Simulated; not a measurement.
Crystal: LuSb.

```
Lu Sb
1.0
     0.00000    3.03933    3.03933
     3.03933    0.00000    3.03933
     3.03933    3.03933    0.00000
Lu Sb
1 1
Direct
  0.00000 0.00000 0.00000
  0.50000 0.50000 0.50000
```

The cell is a database's computed one.

Base run:

- Program: an electronic-structure code
- Functional: PBEsol
- Potentials or basis: all-electron LAPW, scalar-relativistic
- Cutoff: 221 eV
- Density cutoff: 882 eV
- Basis error allowed: 0.001 eV/atom
- k mesh: 8 × 8 × 8
- Occupations: fermi-dirac, width 0.05 eV
- Spin: no spin polarisation

Its results: pressure -2.5 GPa.

The run is repeated on the same cell with these changes: functional from PBEsol to r2SCAN. What comes out?

Pressure -0.1 GPa.

Not every run made on this cell is shown here.

Cost: of two timed runs behind this (inputs of 2 atoms), the shorter needed 12 s of wall time and the longer 21 s, on one thread of Arm Neoverse V1 or Arm Neoverse V2. The hosts were shared, and the program was a development build.
